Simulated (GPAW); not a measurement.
## SiTe2: equation of state with r2SCAN

SiTe2:

```
Te Si
1.0
     3.80047    0.00000    0.00000
    -1.90024    3.29130    0.00000
     0.00000    0.00000    7.07909
Te Si
2 1
Direct
  0.66667 0.33333 0.22659
  0.33333 0.66667 0.77341
  0.00000 0.00000 0.00000
```

The cell comes from a database or a generator and needn't be the stable form of this composition.

```yaml
Program: GPAW 26.7.0
Task: equation of state
Functional: r2SCAN
Potentials_or_basis: GPAW PAW data sets (gpaw-data 1.2.1)
Cutoff: 600 eV
Basis: pw
k_mesh: 7 × 7 × 3
Occupations: fermi-dirac, width 0.05 eV
Spin: no spin polarisation
```

* Equilibrium volume: 29.42 Å³/atom (rough: see the caveat)
* Bulk modulus at fixed shape and positions: 56 GPa (rough)

Energy against volume, from the lowest point:
```
volume (Å³/atom)  energy (meV/atom)
          27.745              18.41
          28.336               7.36
          28.926               1.41
          29.516               0.00
          30.107               2.66
          30.697               8.97
          31.287              18.54
```

Run time: 13 min on 1 thread of Intel(R) Xeon(R) Processor @ 2.70GHz, on a shared host, peak memory 0.63 GiB.

Caveat: the cell was scaled at fixed shape and fractional positions, which overstates the stiffness of a crystal with free parameters, most of all of layers and chains; the PAW data sets were made with another functional, which shifts forces and pressure a little. Spin-orbit coupling is left out, which matters for the levels of Te.
